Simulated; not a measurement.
# Ag3SI: a line through an energy map

Aim: follow the energy of Ag₃SI (R3, No. 146; 5 atoms in the cell) along one coordinate, lattice constant c, with the other held at lattice constant a (and b) = 6.330 Å.

Computed with an electronic-structure code (DFT PBEsol, scalar-relativistic, plane waves, PAW, unless a step's input says otherwise).

15 further runs of the same task are left out: 15 set aside as unsound or not needed.

### 1 The starting structure

It takes space group R3 (No. 146, trigonal). The conventional cell has a = 6.806 Å, b = 6.806 Å, c = 8.282 Å, α = 90.00°, β = 90.00°, γ = 120.00°. Around Ag (site symmetry 1) lie 2 S at 2.51 to 2.57 Å and 4 Ag at 2.91 to 3.04 Å and 2 I at 2.93 to 3.14 Å. S (site symmetry 3) is surrounded by 6 Ag at 2.51 to 2.57 Å. I (site symmetry 3) has 6 Ag at 2.93 to 3.14 Å as nearest neighbours.

As a file:

```cif
data_structure
_symmetry_space_group_name_H-M 'R3:H'
_symmetry_Int_Tables_number 146
_cell_length_a 6.8061
_cell_length_b 6.8061
_cell_length_c 8.2819
_cell_angle_alpha 90.000
_cell_angle_beta 90.000
_cell_angle_gamma 120.000
_cell_volume 332.24
loop_
_atom_site_label
_atom_site_type_symbol
_atom_site_symmetry_multiplicity
_atom_site_Wyckoff_symbol
_atom_site_fract_x
_atom_site_fract_y
_atom_site_fract_z
_atom_site_occupancy
Ag1 Ag 9 b 0.06107 0.45786 0.47742 1
S1 S 3 a 0.00000 0.00000 0.04565 1
I1 I 3 a 0.00000 0.00000 0.49100 1
```

This cell was relaxed beforehand with the same method: volume 22.15 Å³/atom, gap on the mesh 0.53 eV.

### 2 Plan of the line

The energy is mapped over the lattice constants a and c of the conventional cell.

- lattice constant a (and b): 7 values from 6.330 to 7.282 Å
- lattice constant c: 7 values from 7.619 to 8.944 Å

Nothing else is relaxed (fractional coordinates fixed). Energies count from the relaxed crystal. Points are written as (first, second).

### 3 The run at (6.330 Å, 7.619 Å)

File input.yaml:

```yaml
crystal:
  lattice:
    - [3.16485, 1.8272269994, 2.5397666667]
    - [-3.16485, 1.8272269994, 2.5397666667]
    - [0.0, -3.6544539989, 2.5397666666]
  atoms:
    - { symbol: Ag, position: [0.5384896413, 0.8742060627, 0.0195575861] }
    - { symbol: Ag, position: [0.0195575861, 0.5384896413, 0.8742060627] }
    - { symbol: Ag, position: [0.8742060627, 0.0195575861, 0.5384896413] }
    - { symbol: S, position: [0.0456492401, 0.0456492401, 0.0456492401] }
    - { symbol: I, position: [0.4909974698, 0.4909974698, 0.4909974698] }
basis:
  ecutwfc: 420
kpoints:
  mp_grid: { grid: [9, 9, 9] }
hamiltonian:
  xc: pbesol
scf:
  occupations: { method: gaussian, width: 0.05 }
output:
  forces: true
  stress: true
  eigenvalues: true
```

Launch:

```sh
> dft run input.yaml --threads 1 --pin off --max-ram 2048MiB --backend cpu --events-out ev --progress --plain --runs-dir out
```

Log, shortened:

```text
Warning: RAYON_NUM_THREADS=1 ignored (pool sized by the plan → 1); use --threads N
[...]
Pseudopotentials: kind: paw
Pseudopotential: Ag, paw, valence charge 19, recommended cutoff 420 eV (normal), Ag.paw
Pseudopotential: S, paw, valence charge 6, recommended cutoff 420 eV (normal), S.paw
Pseudopotential: I, paw, valence charge 17, recommended cutoff 420 eV (normal), I.paw
Functional definition: PBEsol
[...]
Crystal: 5 atoms, lattice volume = 88.123 Å³
Basis set: ecut = 420 eV, 1743 PW (Γ), exchange–correlation on 60×60×60 points (8 copies of the dense FFT grid, shifted against one another)
Bands: 48, of which v1, the nominal top of the filled ones, is band 40 counted from 1 (39 counted from 0)
Symmetry: 3 space group operations
Space group: R3 (ITA 146), of the structure as read, at distance tolerance 4.5e-5 Å
k-points: 125 of 729 (time reversal used)
[...]
SCF iter   1: F=—  HF=-30882.755847 eV  |F-HF|=—  |Δ(HF+E_count)|=         —  Δρ=7.61e-3  dr2=5.13e-2  ethr=1.77e-3  ⟨swp⟩=7.4  Hψ=24703  notcnv=0  defer=42
[...]
SCF iter   7: F=-30882.739552 eV  HF=-30882.739552 eV  |F-HF|=8.37e-11  |Δ(HF+E_count)|=   4.89e-8  Δρ=3.12e-6  dr2=7.92e-9  ethr=1.25e-10  ⟨swp⟩=9.0  Hψ=22668  notcnv=0
[...]
SCF converged after 7 iterations
Free energy (F): -30882.739552 eV
[...]
E sigma→0 (E₀):  -30882.739552 eV
Fermi energy:    16.173904 eV
[...]
--- Forces (eV/Å), atoms counted from 1 ---
  atom   1  Ag    -0.28766276    -0.12998140    -0.20467444
  atom   2  Ag     0.25639857    -0.18413256    -0.20467444
  atom   3  Ag     0.03126419     0.31411396    -0.20467444
  atom   4  S      0.00000000    -0.00000000     1.50719687
  atom   5  I      0.00000000     0.00000000    -0.89316073
[...]
--- Stress (GPa, compression-positive) ---
       27.544507      -0.000000      -0.000000
        0.000000      27.544507      -0.000000
        0.000000      -0.000000      27.626621
  P = ⅓ Tr σ = 27.5719 GPa (275.719 kbar)
--- Band table (eV; the first three rows and the last of 125) ---
[...]
```

Wall time 11 s (1 thread of AMD EPYC 9R45 (Zen 5), shared host); peak memory 0.65 GiB.

On the map this point reads 307 meV/atom.

### 4 Grid point (6.330 Å, 7.840 Å)

Edit input.yaml of step 3 so:

```diff
@@ -2,5 +2,5 @@
   lattice:
-    - [3.16485, 1.8272269994, 2.5397666667]
-    - [-3.16485, 1.8272269994, 2.5397666667]
-    - [0.0, -3.6544539989, 2.5397666666]
+    - [3.16485, 1.8272269994, 2.6134]
+    - [-3.16485, 1.8272269994, 2.6134]
+    - [0.0, -3.6544539989, 2.6134]
   atoms:
```

Launch:

```sh
> dft run input.yaml --threads 1 --pin off --max-ram 2048MiB --backend cpu --events-out ev --progress --plain --runs-dir out
```

Log, shortened:

```text
Warning: RAYON_NUM_THREADS=1 ignored (pool sized by the plan → 1); use --threads N
[...]
[... 5 set-up lines as earlier in the session ...]
[...]
Crystal: 5 atoms, lattice volume = 90.678 Å³
Basis set: ecut = 420 eV, 1785 PW (Γ), exchange–correlation on 64×64×64 points (8 copies of the dense FFT grid, shifted against one another)
Bands: 48, of which v1, the nominal top of the filled ones, is band 40 counted from 1 (39 counted from 0)
[... 2 set-up lines as earlier in the session ...]
k-points: 125 of 729 (time reversal used)
[...]
SCF iter   1: F=—  HF=-30883.136168 eV  |F-HF|=—  |Δ(HF+E_count)|=         —  Δρ=7.52e-3  dr2=5.26e-2  ethr=1.77e-3  ⟨swp⟩=7.3  Hψ=24534  notcnv=0  defer=40
[...]
SCF iter   7: F=-30883.119664 eV  HF=-30883.119664 eV  |F-HF|=5.89e-10  |Δ(HF+E_count)|=   6.28e-8  Δρ=3.19e-6  dr2=8.07e-9  ethr=1.25e-10  ⟨swp⟩=9.0  Hψ=23009  notcnv=0
[...]
SCF converged after 7 iterations
Free energy (F): -30883.119664 eV
[...]
E sigma→0 (E₀):  -30883.119664 eV
Fermi energy:    15.464905 eV
[...]
--- Forces (eV/Å), atoms counted from 1 ---
  atom   1  Ag    -0.17405359    -0.05375699    -0.11246431
  atom   2  Ag     0.13358172    -0.12385634    -0.11246431
  atom   3  Ag     0.04047188     0.17761333    -0.11246431
  atom   4  S      0.00000000    -0.00000000     0.97237916
  atom   5  I      0.00000000     0.00000000    -0.63497352
[...]
--- Stress (GPa, compression-positive) ---
       23.671098       0.000000       0.000000
       -0.000000      23.671098       0.000000
        0.000000       0.000000      20.308546
  P = ⅓ Tr σ = 22.5502 GPa (225.502 kbar)
--- Band table (eV; the first three rows and the last of 125) ---
[...]
```

It took 11 s on 1 thread of AMD EPYC 9R45 (Zen 5), shared host; peak memory 0.67 GiB.

On the map this point reads 231 meV/atom.

### 5 Grid point (6.330 Å, 8.061 Å)

Edit input.yaml of step 4 so:

```diff
@@ -2,5 +2,5 @@
   lattice:
-    - [3.16485, 1.8272269994, 2.6134]
-    - [-3.16485, 1.8272269994, 2.6134]
-    - [0.0, -3.6544539989, 2.6134]
+    - [3.16485, 1.8272269994, 2.687]
+    - [-3.16485, 1.8272269994, 2.687]
+    - [0.0, -3.6544539989, 2.687]
   atoms:
@@ -23 +23,5 @@
   eigenvalues: true
+  write_density: true
+  write_potential: true
+  elf: true
+  volumetric_format: npy
```

Launch:

```sh
> dft run input.yaml --threads 1 --pin off --max-ram 2048MiB --backend cpu --events-out ev --progress --plain --runs-dir out
```

Log, shortened:

```text
[...]
SCF converged after 7 iterations
Free energy (F): -30883.394708 eV
[...]
E sigma→0 (E₀):  -30883.394708 eV
Fermi energy:    14.804809 eV
[...]
--- Forces (eV/Å), atoms counted from 1 ---
  atom   1  Ag    -0.09350914     0.01357377    -0.03053553
  atom   2  Ag     0.03499934    -0.08776818    -0.03053553
  atom   3  Ag     0.05850980     0.07419441    -0.03053553
  atom   4  S     -0.00000000    -0.00000000     0.50613433
  atom   5  I     -0.00000000     0.00000000    -0.41451364
[...]
--- Stress (GPa, compression-positive) ---
       20.419972       0.000000      -0.000000
       -0.000000      20.419972       0.000000
       -0.000000       0.000000      14.416235
  P = ⅓ Tr σ = 18.4187 GPa (184.187 kbar)
--- Band table (eV; the first three rows and the last of 125) ---
[...]
```

Wall time 17 s (1 thread of AMD EPYC 9R45 (Zen 5), shared host); peak memory 0.67 GiB.

The maps below are laid out on this run's own conventional cell (a, b, c = 6.330, 6.330, 8.061 Å).

Density in a lattice plane of the grid's cell (edges 6.33 and 6.33 Å, at 0.144 of the third edge), which holds Ag and I.

Ten even steps from ' ' (0.07 e/Å³) to '@' (19.44 e/Å³):
```
                                                
                                                
                                                
                                                
              ..::==::..                        
            ..==####--..          ::----::      
            --##%%**::          --**%%**--      
          ..--++==..          ::**@@@@++::      
            ....              --**##++::        
                              ::::::..          
                                                
                                            ....
..                                      ::==++--
..                                    ::++%%%%==
                    ......          ..==%%@@**--
                ..--++==::          ..==++++::  
              ..==%%@@**::          ....::..    
              --**@@%%==..                      
              --++++--..                        
              ......                            
```
Columns run along the first of these edges and rows up along the second, over one cell in 24 and 20 even steps from the bottom left corner. Atoms in the plane (fractional): Ag at (0.39, 0.12), Ag at (0.88, 0.27), Ag at (0.73, 0.61), I at (0.33, 0.67).

ELF in the same plane.

Ten even steps from '0' (0.07) to '9' (0.84):
```
997411222112221000036899
875211112356653100035789
541001356777775200123456
210014677667775201111122
000157764346774112343211
001577532136762135665421
003776323147731368986421
015776323567413579975311
125776556775114678753211
113677777752124566431111
211367776411112332111122
421234431001111111112455
531110000011111111135676
521000001223211111357997
311100012455431112479986
123431125677642113567753
367741147998631113455422
899841368987421112332126
999831467764211011111479
999621355531110000014799
```
Columns run along the first of these edges and rows up along the second, over one cell in 24 and 20 even steps from the bottom left corner. Atoms in the plane (fractional): Ag at (0.39, 0.12), Ag at (0.88, 0.27), Ag at (0.73, 0.61), I at (0.33, 0.67).

Both are smooth fields of the valence electrons: close to the nuclei they are not physical.

Outside the cores ELF peaks at 0.86 on the S–Ag line, 0.8 Å from S; 0.86 in the shell around S, 0.8 Å from S; 0.70 beside I, off the lines to its neighbours, 1.2 Å from I.

Energy on the map's scale: 176 meV/atom.

### 6 The run at (6.330 Å, 8.282 Å)

Edit input.yaml of step 5 so:

```diff
@@ -2,5 +2,5 @@
   lattice:
-    - [3.16485, 1.8272269994, 2.687]
-    - [-3.16485, 1.8272269994, 2.687]
-    - [0.0, -3.6544539989, 2.687]
+    - [3.16485, 1.8272269994, 2.7606192358]
+    - [-3.16485, 1.8272269994, 2.7606192358]
+    - [0.0, -3.6544539989, 2.7606192358]
   atoms:
```

Launch:

```sh
> dft run input.yaml --threads 1 --pin off --max-ram 2048MiB --backend cpu --events-out ev --progress --plain --runs-dir out
```

Log, shortened:

```text
[...]
SCF converged after 7 iterations
Free energy (F): -30883.585444 eV
[...]
E sigma→0 (E₀):  -30883.585444 eV
Fermi energy:    14.186599 eV
[...]
--- Forces (eV/Å), atoms counted from 1 ---
  atom   1  Ag    -0.04057218     0.07003337     0.04085829
  atom   2  Ag    -0.04036459    -0.07015323     0.04085829
  atom   3  Ag     0.08093677     0.00011985     0.04085829
  atom   4  S      0.00000000    -0.00000000     0.10605275
  atom   5  I      0.00000000     0.00000000    -0.22861239
[...]
--- Stress (GPa, compression-positive) ---
       17.673514       0.000000      -0.000000
       -0.000000      17.673514       0.000000
       -0.000000       0.000000       9.684120
  P = ⅓ Tr σ = 15.0104 GPa (150.104 kbar)
--- Band table (eV; the first three rows and the last of 125) ---
[...]
```

Wall time 17 s (1 thread of AMD EPYC 9R45 (Zen 5), shared host); peak memory 0.68 GiB.

The maps below are laid out on this run's own conventional cell (a, b, c = 6.330, 6.330, 8.282 Å).

Density in a lattice plane of the grid's cell (edges 6.33 and 6.33 Å, at 0.144 of the third edge), which holds Ag and I.

Ten even steps from ' ' (0.07 e/Å³) to '@' (19.83 e/Å³):
```
                                                
                                                
                                                
                                                
              ..::==::..                        
            ..==####--..          ::----::      
            --##%%**::          --**%%**--      
          ..--++==..          ::**@@@@++::      
            ....              --**##++::        
                              ::::::..          
                                                
                                            ....
..                                      ::==++--
..                                    ::++%%%%==
                    ......          ..==%%@@**--
                ..--++==::          ..==++++::  
              ..==%%@@**::          ....::..    
              --**@@%%==..                      
              --++++--..                        
              ......                            
```
Columns run along the first of these edges and rows up along the second, over one cell in 24 and 20 even steps from the bottom left corner. Atoms in the plane (fractional): Ag at (0.39, 0.12), Ag at (0.88, 0.27), Ag at (0.73, 0.61), I at (0.33, 0.67).

ELF in the same plane.

Ten even steps from '0' (0.07) to '9' (0.85):
```
997411222112221000026899
875111112346653100035789
531001356777775200123456
210014676666775201111112
000157764346774112343211
001577522136752135665421
003776313146631368986421
025776322567413579975310
125776556775114678753210
113677777752124566431111
211367776411112332111122
421234431001111111112455
531110000011111111135676
521000001223221111357997
311100012455431112479986
123331124677642113567753
367641147998631113455421
898841368986421112332125
999731467764211011111379
999621355531110000014799
```
Columns run along the first of these edges and rows up along the second, over one cell in 24 and 20 even steps from the bottom left corner. Atoms in the plane (fractional): Ag at (0.39, 0.12), Ag at (0.88, 0.27), Ag at (0.73, 0.61), I at (0.33, 0.67).

Both are smooth fields of the valence electrons: close to the nuclei they are not physical.

Outside the cores ELF peaks at 0.87 on the S–Ag line, 0.8 Å from S; 0.87 in the shell around S, 0.7 Å from S; 0.71 beside I, off the lines to its neighbours, 1.2 Å from I.

On the map this point reads 138 meV/atom.

### 7 Point (6.330 Å, 8.503 Å)

Edit input.yaml of step 6 so:

```diff
@@ -2,5 +2,5 @@
   lattice:
-    - [3.16485, 1.8272269994, 2.7606192358]
-    - [-3.16485, 1.8272269994, 2.7606192358]
-    - [0.0, -3.6544539989, 2.7606192358]
+    - [3.16485, 1.8272269994, 2.8342333333]
+    - [-3.16485, 1.8272269994, 2.8342333333]
+    - [0.0, -3.6544539989, 2.8342333333]
   atoms:
@@ -23,5 +23 @@
   eigenvalues: true
-  write_density: true
-  write_potential: true
-  elf: true
-  volumetric_format: npy
```

Launch:

```sh
> dft run input.yaml --threads 1 --pin off --max-ram 2048MiB --backend cpu --events-out ev --progress --plain --runs-dir out
```

Log, shortened:

```text
Warning: RAYON_NUM_THREADS=1 ignored (pool sized by the plan → 1); use --threads N
[...]
[... 5 set-up lines as earlier in the session ...]
[...]
Crystal: 5 atoms, lattice volume = 98.341 Å³
Basis set: ecut = 420 eV, 1923 PW (Γ), exchange–correlation on 64×64×64 points (8 copies of the dense FFT grid, shifted against one another)
Bands: 48, of which v1, the nominal top of the filled ones, is band 40 counted from 1 (39 counted from 0)
[... 1 set-up line as earlier in the session ...]
Space group: R3 (ITA 146), of the structure as read, at distance tolerance 4.6e-5 Å
k-points: 125 of 729 (time reversal used)
[...]
SCF iter   1: F=—  HF=-30883.724335 eV  |F-HF|=—  |Δ(HF+E_count)|=         —  Δρ=6.96e-3  dr2=5.13e-2  ethr=1.77e-3  ⟨swp⟩=7.1  Hψ=24149  notcnv=0  defer=68
[...]
SCF iter   7: F=-30883.708550 eV  HF=-30883.708550 eV  |F-HF|=1.56e-9  |Δ(HF+E_count)|=   1.12e-7  Δρ=3.44e-6  dr2=1.04e-8  ethr=1.25e-10  ⟨swp⟩=9.3  Hψ=22754  notcnv=0
[...]
SCF converged after 7 iterations
Free energy (F): -30883.708550 eV
[...]
E sigma→0 (E₀):  -30883.708550 eV
Fermi energy:    13.613301 eV
[...]
--- Forces (eV/Å), atoms counted from 1 ---
  atom   1  Ag    -0.01062554     0.11476906     0.10172658
  atom   2  Ag    -0.09408016    -0.06658652     0.10172658
  atom   3  Ag     0.10470570    -0.04818254     0.10172658
  atom   4  S     -0.00000000     0.00000000    -0.23079905
  atom   5  I     -0.00000000     0.00000000    -0.07436698
[...]
--- Stress (GPa, compression-positive) ---
       15.338895       0.000000      -0.000000
       -0.000000      15.338895       0.000000
       -0.000000       0.000000       5.901953
  P = ⅓ Tr σ = 12.1932 GPa (121.932 kbar)
--- Band table (eV; the first three rows and the last of 125) ---
[...]
```

Run time: 16 s. Hardware: 1 thread of AMD EPYC 9R45 (Zen 5), shared host; peak memory 0.69 GiB.

Energy on the map's scale: 113 meV/atom.

### 8 Grid point (6.330 Å, 8.724 Å)

Edit input.yaml of step 7 so:

```diff
@@ -2,5 +2,5 @@
   lattice:
-    - [3.16485, 1.8272269994, 2.8342333333]
-    - [-3.16485, 1.8272269994, 2.8342333333]
-    - [0.0, -3.6544539989, 2.8342333333]
+    - [3.16485, 1.8272269994, 2.9078666667]
+    - [-3.16485, 1.8272269994, 2.9078666667]
+    - [0.0, -3.6544539989, 2.9078666666]
   atoms:
```

Launch:

```sh
> dft run input.yaml --threads 1 --pin off --max-ram 2048MiB --backend cpu --events-out ev --progress --plain --runs-dir out
```

Log, shortened:

```text
[...]
SCF converged after 7 iterations
Free energy (F): -30883.777769 eV
[...]
E sigma→0 (E₀):  -30883.777769 eV
Fermi energy:    13.072860 eV
[...]
--- Forces (eV/Å), atoms counted from 1 ---
  atom   1  Ag     0.00032862     0.14780184     0.15234626
  atom   2  Ag    -0.12816446    -0.07361632     0.15234626
  atom   3  Ag     0.12783584    -0.07418552     0.15234626
  atom   4  S     -0.00000000     0.00000000    -0.50831088
  atom   5  I      0.00000000    -0.00000000     0.05128596
[...]
--- Stress (GPa, compression-positive) ---
       13.339067       0.000000      -0.000000
       -0.000000      13.339067       0.000000
       -0.000000       0.000000       2.895611
  P = ⅓ Tr σ = 9.8579 GPa (98.579 kbar)
--- Band table (eV; the first three rows and the last of 125) ---
[...]
```

It took 13 s on 1 thread of AMD EPYC 9R45 (Zen 5), shared host; peak memory 0.7 GiB.

Energy on the map's scale: 99 meV/atom.

### 9 The line in numbers

```
lattice constant c (Å)  step  energy (meV/atom)  slope (meV/atom per Å)  pressure (GPa)  band gap on the k-mesh (eV)  largest force on an atom (eV/Å)
                 7.619     3                307                    −399            27.6                         1.02                             1.51
                 7.840     4                231                    −293            22.6                         0.92                             0.97
                 8.061     5                176                    −208            18.4                         0.81                             0.51
                 8.282     6                138                    −140            15.0                         0.70                             0.23
                 8.503     7                113                     −85            12.2                         0.56                             0.23
                 8.724     8                 99                     −42             9.9                         0.43                             0.51
                 8.944     –                 94                      −8             7.9                         0.32                             0.73
```

Energies count from the relaxed crystal. Rows without a step come from runs not printed here or follow by symmetry. Slopes come from the forces (and the stress, where the cell changes), not from differences of energies.

In words: The energy is lowest at the end of the line, 8.944 Å, so the minimum along this coordinate may lie outside the range. The highest point computed, at 7.619 Å, lies 213 meV/atom above the lowest. This is one cut through a surface in two coordinates; the map's lowest point lies off it. These runs have no spin-orbit coupling; with I it would split and shift bands.

These are semilocal Kohn-Sham gaps, which aren't the measured quantity. Such gaps usually fall short of the measured ones; spin-orbit coupling, left out here, narrows gaps with I, so the two errors partly cancel.
